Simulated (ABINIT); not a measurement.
# Al (Fm-3m) in ABINIT: a series of runs, part 2 of 2

ABINIT 10.8.3 (patched build).

## (3) Equation of state, BLYP+D3(BJ)

run.abi reads:

```
# Datasets: one volume each
ndtset 7
getwfk -1
scalecart1 3*0.9795861087
scalecart2 3*0.9864848297
scalecart3 3*0.9932883884
scalecart4 3*1.0000000000
scalecart5 3*1.0066227096
scalecart6 3*1.0131594038
scalecart7 3*1.0196128224

# Pseudopotentials
pp_dirpath "./"
pseudos "Al.GGA_PBE-JTH.xml"

# Structure
acell 3*1.0
rprim
     0.0000000000     3.8263269058     3.8263269058
     3.8263269058     0.0000000000     3.8263269058
     3.8263269058     3.8263269058     0.0000000000
ntypat 1
znucl 13
natom 1
typat 1
xred
     0.0000000000     0.0000000000     0.0000000000

# Plane-wave basis
ecut 20.0
pawecutdg 40.0

# k points
kptopt 1
ngkpt 11 11 11
nshiftk 1
shiftk 0.0 0.0 0.0

# Exchange and correlation
ixc -106131
vdw_xc 7

# Bands and occupations
nband 6
occopt 3
tsmear 0.00183747

# SCF cycle
nstep 100
tolvrs 1.0e-9

# Output
iomode 3
prtwf 1
prtden 0
prteig 0
prtebands 0
enunit 2
```

Potentials or basis: JTH PAW PBE v2.0.

Launch:

```console
abinit run.abi > log 2>&1
```

run.abo:

```text
.Version 10.8.3 of ABINIT
 DATASET    1 : space group Fm -3 m (#225); Bravais cF (face-center cubic)
================================================================================
 Values of the parameters that define the memory need for DATASET  1.
     intxc =       0    ionmov =       0      iscf =      17    lmnmax =       8
     lnmax =       4     mgfft =      24  mpssoang =       2    mqgrid =    3001
     natom =       1  nloc_mem =       2    nspden =       1   nspinor =       1
    nsppol =       1      nsym =      48    n1xccc =       1    ntypat =       1
    occopt =       3   xclevel =       2
       mpw =         462          nfft =       13824          nkpt =          56
 PAW method is used; the additional fine FFT grid is defined by:
   mgfftf=        32    nfftf =     32768
================================================================================
================================================================================
[... 71 lines left out ...]
 DATASET    7 : space group Fm -3 m (#225); Bravais cF (face-center cubic)
================================================================================
 Values of the parameters that define the memory need for DATASET  7.
     intxc =       0    ionmov =       0      iscf =      17    lmnmax =       8
     lnmax =       4     mgfft =      24  mpssoang =       2    mqgrid =    3001
     natom =       1  nloc_mem =       2    nspden =       1   nspinor =       1
    nsppol =       1      nsym =      48    n1xccc =       1    ntypat =       1
    occopt =       3   xclevel =       2
       mpw =         532          nfft =       13824          nkpt =          56
 PAW method is used; the additional fine FFT grid is defined by:
   mgfftf=        32    nfftf =     32768
================================================================================
================================================================================

--------------------------------------------------------------------------------
------------- Echo of variables that govern the present computation ------------
--------------------------------------------------------------------------------
 -outvars: echo values of preprocessed input variables --------
            acell      1.0000000000E+00  1.0000000000E+00  1.0000000000E+00 Bohr
              amu      2.69815390E+01
             ecut      2.00000000E+01 Hartree
           enunit           2
           getwfk          -1
                       outvar_i_n : Printing only first  50 k-points.
              ixc     -106131
           jdtset        1    2    3    4    5    6    7
                       outvar_i_n : Printing only first  50 k-points.
         kptrlatt       11    0    0      0   11    0      0    0   11
          kptrlen1     5.83085676E+01
          kptrlen2     5.87192048E+01
          kptrlen3     5.91241776E+01
          kptrlen4     5.95236774E+01
          kptrlen5     5.99178855E+01
          kptrlen6     6.03069736E+01
          kptrlen7     6.06911048E+01
            natom           1
            nband           6
           ndtset           7
            ngfft          24      24      24
          ngfftdg          32      32      32
             nkpt          56
            nstep         100
             nsym          48
           ntypat           1
                       prtocc : prtvol=0, do not print more k-points.
           occopt           3
        pawecutdg      4.00000000E+01 Hartree
         pawxcdev           0
           prtden           0
        prtebands           0
           prteig           0
            rprim1     0.0000000000E+00  3.7482166843E+00  3.7482166843E+00
                       3.7482166843E+00  0.0000000000E+00  3.7482166843E+00
                       3.7482166843E+00  3.7482166843E+00  0.0000000000E+00
            rprim2     0.0000000000E+00  3.7746134460E+00  3.7746134460E+00
                       3.7746134460E+00  0.0000000000E+00  3.7746134460E+00
                       3.7746134460E+00  3.7746134460E+00  0.0000000000E+00
            rprim3     0.0000000000E+00  3.8006460858E+00  3.8006460858E+00
                       3.8006460858E+00  0.0000000000E+00  3.8006460858E+00
                       3.8006460858E+00  3.8006460858E+00  0.0000000000E+00
            rprim4     0.0000000000E+00  3.8263269058E+00  3.8263269058E+00
                       3.8263269058E+00  0.0000000000E+00  3.8263269058E+00
                       3.8263269058E+00  3.8263269058E+00  0.0000000000E+00
            rprim5     0.0000000000E+00  3.8516675577E+00  3.8516675577E+00
                       3.8516675577E+00  0.0000000000E+00  3.8516675577E+00
                       3.8516675577E+00  3.8516675577E+00  0.0000000000E+00
            rprim6     0.0000000000E+00  3.8766790866E+00  3.8766790866E+00
                       3.8766790866E+00  0.0000000000E+00  3.8766790866E+00
                       3.8766790866E+00  3.8766790866E+00  0.0000000000E+00
            rprim7     0.0000000000E+00  3.9013719758E+00  3.9013719758E+00
                       3.9013719758E+00  0.0000000000E+00  3.9013719758E+00
                       3.9013719758E+00  3.9013719758E+00  0.0000000000E+00
          spgroup         225
           tolvrs      1.00000000E-09
           tsmear      1.83747000E-03 Hartree
            typat      1
           useylm           1
           vdw_xc           7
                       outvars : Printing only first  50 k-points.
            znucl       13.00000

================================================================================

 chkinp: Checking input parameters for consistency, jdtset=   1.

 chkinp: Checking input parameters for consistency, jdtset=   2.
[... 42 lines left out ...]
 getcut: wavevector=  0.0000  0.0000  0.0000  ngfft=  32  32  32
         ecut(hartree)=     40.000   => boxcut(ratio)=   2.12039

--- Pseudopotential description ------------------------------------------------
- pspini: atom type   1  psp file is ./Al.GGA_PBE-JTH.xml
 Pseudopotential format is: paw10
 basis_size (lnmax)=  4 (lmn_size=  8), orbitals=   0   0   1   1
 Spheres core radius: rc_sph= 1.90363307
 Shapefunction is SIN type: shapef(r)=[sin(pi*r/rshp)/(pi*r/rshp)]**2
 Radius for shape functions =  1.60786206
 Compensation charge density is not taken into account in XC energy/potential

  -1.09563711E+01                                ecore*ucvol(ha*bohr**3)
--------------------------------------------------------------------------------

[... 1200 lines left out ...]
-Cartesian components of stress tensor (GPa)         [Pressure= -7.2725E+00 GPa]
- sigma(1 1)=  7.27245830E+00  sigma(3 2)=  0.00000000E+00
- sigma(2 2)=  7.27245830E+00  sigma(3 1)=  0.00000000E+00
- sigma(3 3)=  7.27245830E+00  sigma(2 1)=  0.00000000E+00

== END DATASET(S) ==============================================================
================================================================================

 -outvars: echo values of variables after computation  --------
            acell      1.0000000000E+00  1.0000000000E+00  1.0000000000E+00 Bohr
           etotal1    -2.0969838066E+00
           etotal2    -2.0969068718E+00
           etotal3    -2.0967165701E+00
           etotal4    -2.0964258587E+00
           etotal5    -2.0960471099E+00
           etotal6    -2.0955911697E+00
           etotal7    -2.0950689174E+00
            fcart1    -0.0000000000E+00 -0.0000000000E+00 -0.0000000000E+00
            fcart2    -0.0000000000E+00 -0.0000000000E+00 -0.0000000000E+00
            fcart3    -0.0000000000E+00 -0.0000000000E+00 -0.0000000000E+00
            fcart4    -0.0000000000E+00 -0.0000000000E+00 -0.0000000000E+00
            fcart5    -0.0000000000E+00 -0.0000000000E+00 -0.0000000000E+00
            fcart6    -0.0000000000E+00 -0.0000000000E+00 -0.0000000000E+00
            fcart7    -0.0000000000E+00 -0.0000000000E+00 -0.0000000000E+00
            rprim1     0.0000000000E+00  3.7482166843E+00  3.7482166843E+00
                       3.7482166843E+00  0.0000000000E+00  3.7482166843E+00
                       3.7482166843E+00  3.7482166843E+00  0.0000000000E+00
[... 17 lines left out ...]
                       3.9013719758E+00  3.9013719758E+00  0.0000000000E+00
           strten1     8.0280144771E-06  8.0280144771E-06  8.0280144771E-06
                       0.0000000000E+00  0.0000000000E+00  0.0000000000E+00
           strten2     6.1870874190E-05  6.1870874190E-05  6.1870874190E-05
                       0.0000000000E+00  0.0000000000E+00  0.0000000000E+00
           strten3     1.0943164408E-04  1.0943164408E-04  1.0943164408E-04
                       0.0000000000E+00  0.0000000000E+00  0.0000000000E+00
           strten4     1.5127801105E-04  1.5127801105E-04  1.5127801105E-04
                       0.0000000000E+00  0.0000000000E+00  0.0000000000E+00
           strten5     1.8789862608E-04  1.8789862608E-04  1.8789862608E-04
                       0.0000000000E+00  0.0000000000E+00  0.0000000000E+00
           strten6     2.1973273011E-04  2.1973273011E-04  2.1973273011E-04
                       0.0000000000E+00  0.0000000000E+00  0.0000000000E+00
           strten7     2.4718583351E-04  2.4718583351E-04  2.4718583351E-04
                       0.0000000000E+00  0.0000000000E+00  0.0000000000E+00
 Calculation completed.
```

What came out:

* Equilibrium volume: 15.57 Å³/atom (rough: see the caveat)
* Bulk modulus: 81 GPa (rough)

Energy against volume, from the lowest point:
| volume (Å³/atom) | energy (meV/atom) |
| --- | --- |
| 15.607 | 0.00 |
| 15.939 | 2.09 |
| 16.271 | 7.27 |
| 16.603 | 15.18 |
| 16.935 | 25.49 |
| 17.267 | 37.90 |
| 17.599 | 52.11 |

Caveat: pressures at fixed basis lie under the slope of the energies; the minimum lies near or beyond the end of the volumes run; the PAW data sets were made with another functional, which shifts forces and pressure a little.

## (4) Equation of state, BLYP

run.abi, as its differences from that of step 3:

```diff
@@ -13,3 +13,3 @@
 pp_dirpath "./"
-pseudos "Al.GGA_PBE-JTH.xml"
+pseudos "Al.upf"
 
@@ -30,3 +30,2 @@
 ecut 20.0
-pawecutdg 40.0
 
@@ -40,3 +39,2 @@
 ixc -106131
-vdw_xc 7
 
@@ -45,3 +43,3 @@
 occopt 3
-tsmear 0.00183747
+tsmear 0.05 eV
 
@@ -49,3 +47,3 @@
 nstep 100
-tolvrs 1.0e-9
+tolvrs 1.0e-10
 
@@ -57,2 +55 @@
 prtebands 0
-enunit 2
```

Potentials or basis: PseudoDojo NC SR PBE v0.4.1 standard.

Launch:

```console
abinit run.abi > log 2>&1
```

Results (log left out):

| Quantity | Value |
| --- | --- |
| Equilibrium volume | 17.69 Å³/atom (rough: see the caveat) |
| Bulk modulus | 58 GPa (rough) |

Energy against volume, from the lowest point:
```
volume (Å³/atom)  energy (meV/atom)
          15.607              56.71
          15.939              38.48
          16.271              24.27
          16.603              13.67
          16.935               6.32
          17.267               1.87
          17.599               0.00
```

Caveat: pressures at fixed basis lie under the slope of the energies; the minimum lies near or beyond the end of the volumes run; the potentials were made for another functional, which shifts forces and pressure.
